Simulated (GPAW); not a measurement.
Runs of GPAW 26.7.0 on HgS. It takes space group Fm-3m (No. 225, cubic). Conventional cell: a = 5.582 Å, b = 5.582 Å, c = 5.582 Å, α = 90.00°, β = 90.00°, γ = 90.00°. Hg (site symmetry m-3m) is surrounded by 6 S at 2.79 Å. Around S (site symmetry m-3m) lie 6 Hg at 2.79 Å. Measurements of this composition are mostly on another form, of space group No. 152.

```tsv
task	level	potentials or basis	spin	k mesh	cutoff (eV)	band path	band points	spin axis theta (degrees)	spin axis phi (degrees)	data set	mesh quality	gap on the mesh (eV)	pressure (GPa)
band structure	r2SCAN	GPAW PAW data sets (gpaw-data 1.2.1), pw	SOC, no magnetisation	7 × 7 × 7	600	GXWKGLUWLK,UX	80	90	45	-	not flagged	-	-1.7
band structure	LDA	the program's PAW data sets (release 1.2.1) made for this functional, pw	SOC, no magnetisation	7 × 7 × 7	600	GXWKGLUWLK,UX	60	54.7	45	-	not flagged	-	-6.6
band structure	LDA	the program's PAW data sets (release 1.2.1) made for this functional, newer versions, pw	off	7 × 7 × 7	600	GXWKGLUWLK,UX	100	-	-	S v3	not flagged	-	-6.6
single point	TB-mBJ	GPAW PAW data sets for LDA (gpaw-data 1.2.1), pw	off	7 × 7 × 7	600	-	-	-	-	-	not flagged	none	-
one-shot levels on a semilocal density	LDA	the program's PAW data sets (release 1.2.1) made for this functional, pw	off	5 × 5 × 5	500	-	-	-	-	-	coarse	none	(a)
```

Alike in all rows: cell as given; smearing fermi-dirac 0.05 eV.

Q: Estimate the missing entries.

A: (a) -6.5.

Caveats: some runs use coarse meshes; spin-orbit coupling was added after a scalar SCF, so levels and gaps hold it while energy, forces, pressure and moments don't (some runs); this program's spin-orbit splittings come out too wide for heavy elements (some runs); the PAW data sets were made with another functional, which shifts forces and pressure a little (some runs); spin-orbit coupling is left out, which moves the levels of the heavy elements (some runs); a model potential gives levels but no total energy (some runs); the cutoff is short for stress and forces, so pressures can be off by a GPa or more (some runs); one-shot exact exchange on a metal's smeared states is rough (some runs).

A k mesh can miss the band edges, and rows without SOC leave out spin-orbit coupling on Hg.

A gap of «none» marks a metal or a gap under the smearing width.

Runs at the PBE level aren't shown here.

Run times: 5 timed runs behind this (inputs of 2 atoms) took 33 s to 9.8 min of wall time each (median 52 s), on one thread of Arm Neoverse V2. For example: LDA band structure (2 runs), 33 to 52 s each; TB-mBJ single point, 43 s; r2SCAN band structure, 1.9 min. This isn't a like-for-like benchmark. The hosts were shared, so the times are rough.
